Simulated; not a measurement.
What does this script print? It uses the Python package of the program (0.2.0).

Input file `ybrh3.cif`:
```cif
data_YBRh3
_cell_length_a 4.164100
_cell_length_b 4.164100
_cell_length_c 4.164100
_cell_angle_alpha 90.00000
_cell_angle_beta 90.00000
_cell_angle_gamma 90.00000
_symmetry_space_group_name_H-M 'P 1'
_symmetry_Int_Tables_number 1
loop_
_symmetry_equiv_pos_as_xyz
'x, y, z'
loop_
_atom_site_label
_atom_site_type_symbol
_atom_site_fract_x
_atom_site_fract_y
_atom_site_fract_z
Y1 Y    0.000000    0.000000    0.000000
B2 B    0.500000    0.500000    0.500000
Rh3 Rh    0.000000    0.500000    0.500000
Rh4 Rh    0.500000    0.000000    0.500000
Rh5 Rh    0.500000    0.500000    0.000000
```

The script, `run_xc.py`:
```python
import dft as az
from ase.io import read
from tabulate import tabulate

atoms = read("ybrh3.cif")
ybrh3 = az.Crystal.from_ase(atoms)

calculation = (
    ybrh3.calculation()
    .pseudopotentials("paw")
    .kpoints(6)
    .occupations("methfessel_paxton", width=0.1)
    .stress()
)

rows = []
for value in ["blyp", "pbe", "lda"]:
    summary = calculation.functional(value).run().report
    rows.append((value, summary["free_energy_ev"] / len(summary["lattice"]["sites"]), summary["n_iterations"], sum(summary["stress_gpa"][i][i] for i in range(3)) / 3, summary["n_kpoints"]))

print(tabulate(rows, headers=["functional", "F/atom (eV)", "iterations", "P (GPa)", "k-points"], floatfmt=".4f", tablefmt="grid"))
```

`python run_xc.py` gives:
```text
DeckWarning: basis.ecutwfc = 420 eV, auto-derived from the records' recommended cutoffs: set by Y (normal level)
+--------------+---------------+--------------+-----------+------------+
| functional   |   F/atom (eV) |   iterations |   P (GPa) |   k-points |
+==============+===============+==============+===========+============+
| blyp         |    -4654.5166 |            7 |   13.5907 |         20 |
+--------------+---------------+--------------+-----------+------------+
| pbe          |    -4643.4208 |            6 |    5.0029 |         20 |
+--------------+---------------+--------------+-----------+------------+
| lda          |    -4547.0290 |            6 |   -6.7530 |         20 |
+--------------+---------------+--------------+-----------+------------+
```
(Warnings from the package without file and line.)

From lowest to highest: LDA (-6.8 GPa), PBE (5.0 GPa) and BLYP (13.6 GPa). At a fixed cell a lower pressure usually means a smaller equilibrium volume, so LDA prefers the smallest cell and BLYP the largest.

Spin is left out of this run. BLYP can be off by several per cent in the lattices of metals, and by several GPa in the pressure at a fixed cell. For a metal this k-point mesh is coarse: on a finer one energies can move by several to tens of meV an atom and pressures by half a GPa or more, differences at one mesh by less. Pressure is positive in compression. The structure is a deposited one; some such entries were measured under pressure or heat, so a shift against it needn't be the functional's error alone. Total energies of different functionals can't be compared; pressures, moments and gaps at this one structure can. Wall time of the script: 8.4 s on 1 thread of Arm Neoverse V2, on a shared host, peak memory 0.48 GiB.

(Lines on the test bed's own set-up are left out of the output.)
